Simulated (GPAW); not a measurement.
Here is a GPAW 26.7.0 calculation.

File run.py:

```python
from ase import Atoms
from ase.eos import EquationOfState
from ase.io import Trajectory
from ase.units import GPa
from ase.parallel import parprint
from gpaw import GPAW, PW

atoms = Atoms(['Te', 'Te', 'Pd', 'Pd'],
              cell=[[4.1521, 0.0, 0.0],
                    [-2.07605, 3.5958240791, 0.0],
                    [0.0, 0.0, 5.6719]],
              scaled_positions=[[0.6666666667, 0.3333333333, 0.75],
                                [0.3333333333, 0.6666666667, 0.25],
                                [0.0, 0.0, 0.5],
                                [0.0, 0.0, 0.0]],
              pbc=True)

traj = Trajectory('eos.traj', 'w')
volumes, energies = [], []
for x in [0.94, 0.96, 0.98, 1.0, 1.02, 1.04, 1.06]:
    a = atoms.copy()
    a.set_cell(atoms.cell * x**(1 / 3), scale_atoms=True)
    calc = GPAW(mode=PW(600),
                xc='MGGA_X_R2SCAN+MGGA_C_R2SCAN',
                kpts={'size': (6, 6, 4), 'gamma': True},
                occupations={'name': 'fermi-dirac', 'width': 0.05},
                nbands=39,
                convergence={'density': 1e-05, 'energy': 1e-05},
                maxiter=150,
                txt=f'eos-{x:.2f}.txt')
    a.calc = calc
    energies.append(a.get_potential_energy(force_consistent=True))
    volumes.append(a.get_volume())
    p = -a.get_stress()[:3].mean() / GPa
    calc.write(f'eos-{x:.2f}.gpw')
    traj.write(a)
    parprint(f'{x:.2f} {volumes[-1]:10.4f} A^3 {energies[-1]:14.6f} eV {p:9.3f} GPa', flush=True)

v0, e0, B = EquationOfState(volumes, energies, eos='birchmurnaghan').fit()
parprint(f'V0 = {v0:.4f} A^3, E0 = {e0:.6f} eV, B0 = {B / GPa:.2f} GPa')
```

Potentials or basis: GPAW PAW data sets (gpaw-data 1.2.1), pw.

Command:

```sh
$ OMP_NUM_THREADS=1 mpirun -n 4 gpaw python run.py
```

Estimate the bulk modulus at fixed shape and positions.

104 GPa (rough).

Estimate the equilibrium volume.

21.73 Å³/atom (rough: see the caveat).

Energy against volume, from the lowest point:
| volume (Å³/atom) | energy (meV/atom) |
| --- | --- |
| 19.900 | 59.36 |
| 20.324 | 33.49 |
| 20.747 | 15.58 |
| 21.171 | 4.61 |
| 21.594 | 0.00 |
| 22.018 | 0.93 |
| 22.441 | 6.76 |

Caveat: the cell was scaled at fixed shape and fractional positions, which overstates the stiffness of a crystal with free parameters, most of all of layers and chains; the PAW data sets were made with another functional, which shifts forces and pressure a little. The run has no spin-orbit coupling, so splittings on Te are missing.

The r2SCAN equation of state behind this (4 atoms in its input) took 4.4 min of wall time on 4 MPI ranks of Arm Neoverse V2. The host was shared with other jobs, which can slow a run.
